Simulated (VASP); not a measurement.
Write the native input for VASP 6.6.1 that does the following.

```
Task                   : single point
Functional             : PBE
Potentials or basis    : VASP PAW PBE potentials, release 64 (Na_pv, H)
Cutoff                 : 520 eV
k mesh                 : 10 × 10 × 10
Occupations            : gaussian, width 0.02 eV
Spin                   : no spin polarisation
Dipole correction      : no
Further INCAR settings : ALGO = Normal; EDIFF = 1e-07; NBANDS = 11
```

The structure of NaH lies in POSCAR:

```
NaH
1.0
    3.1373108998      0.0000000000      0.0000000000
    0.0000000000      3.1373108998      0.0000000000
    0.0000000000      0.0000000000      3.1373108998
Na H
1 1
Direct
    0.0000000000      0.0000000000      0.0000000000
    0.5000000000      0.5000000000      0.5000000000
```

The cell comes from a database or a generator and needn't be the stable form of this composition.

The cell isn't the ideal one: Cs replaced by Na, lengths x 0.830, strained and moved within the space group.

One way to write it, as run:

INCAR

```
ALGO     = Normal         # electronic algorithm
EDIFF    = 1E-7           # SCF threshold, eV
ENCUT    = 520            # plane-wave cutoff, eV
GGA      = PE             # functional
ISIF     = 2              # what is computed and relaxed
ISMEAR   = 0              # smearing method
LASPH    = True           # aspherical terms in the spheres
LCHARG   = False          # write CHGCAR
LREAL    = False          # projectors in reciprocal space
LWAVE    = False          # write WAVECAR
NBANDS   = 11             # bands
NELM     = 100            # most SCF steps
PREC     = Accurate       # precision mode
SIGMA    = 0.02           # smearing width, eV
```

KPOINTS

```
k-points
0
Gamma
  10 10 10
```

Potentials or basis: VASP PAW PBE potentials, release 64 (Na_pv, H).

Run with:

```sh
$ cat potpaw_PBE.64/Na_pv/POTCAR potpaw_PBE.64/H/POTCAR > POTCAR
$ mpirun -np 1 vasp_std > vasp.out
```

It gave:

* Pressure: -3.0 GPa
* Band gap on the k mesh: 1.04 eV, indirect (least direct gap 3.94 eV)

It took 4.4 s on 1 thread of Intel(R) Xeon(R) 6975P-C (Granite Rapids), with other jobs on the host, peak memory 0.14 GiB.
